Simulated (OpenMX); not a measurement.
InP:

```
CELL_PARAMETERS angstrom
0.00000 2.76883 2.76883
2.76883 0.00000 2.76883
2.76883 2.76883 0.00000
ATOMIC_POSITIONS crystal
In 0.00000 0.00000 0.00000
P 0.50000 0.50000 0.50000
```

Measurements of this composition are mostly on another form, of space group No. 216.

- Program: OpenMX 3.8.5
- Task: single point
- Functional: PBE
- Potentials or basis: OpenMX 2013 PBE set, In7.0-s3p2d2, P7.0-s2p2d1f1, grid cutoff 500 Ry
- k mesh: 9 × 9 × 9
- Occupations: fermi-dirac, width 0.05 eV
- Spin: no spin polarisation

On this cell: pressure 1.4 GPa; largest force zero by symmetry; band gap on the k mesh none (metal or under the smearing width).

The same run follows on a disturbed copy (atoms moved at random, drawn with an rms of 0.05 Å):

```
In P
1.0
     0.00000    2.76883    2.76883
     2.76883    0.00000    2.76883
     2.76883    2.76883    0.00000
In P
1 1
Cartesian
  0.0261 -0.0290 -0.0353
  2.7392 2.7765 2.8148
```

Question: What does the disturbed cell give?

Answer: The energy (extrapolated to zero smearing) moves by +7.6 meV/atom; pressure 1.7 GPa; largest force 0.283 eV/Å; band gap on the k mesh none (metal or under the smearing width).

Forces on the atoms (eV/Å):
```
In  -0.146  0.092  0.223
P    0.149 -0.095 -0.221
```

Caveats: the basis of atomic orbitals isn't converged, which shifts pressures, moduli and gaps.

Run times: of two timed runs behind this (PBE single point; inputs of 2 atoms), the shorter took 76 s of wall time and the longer 94 s, on one thread of Arm Neoverse V1 or Arm Neoverse V2. Launch command: `openmx InP.dat -nt 1 > InP.std`. The hosts were shared, so the times are rough.
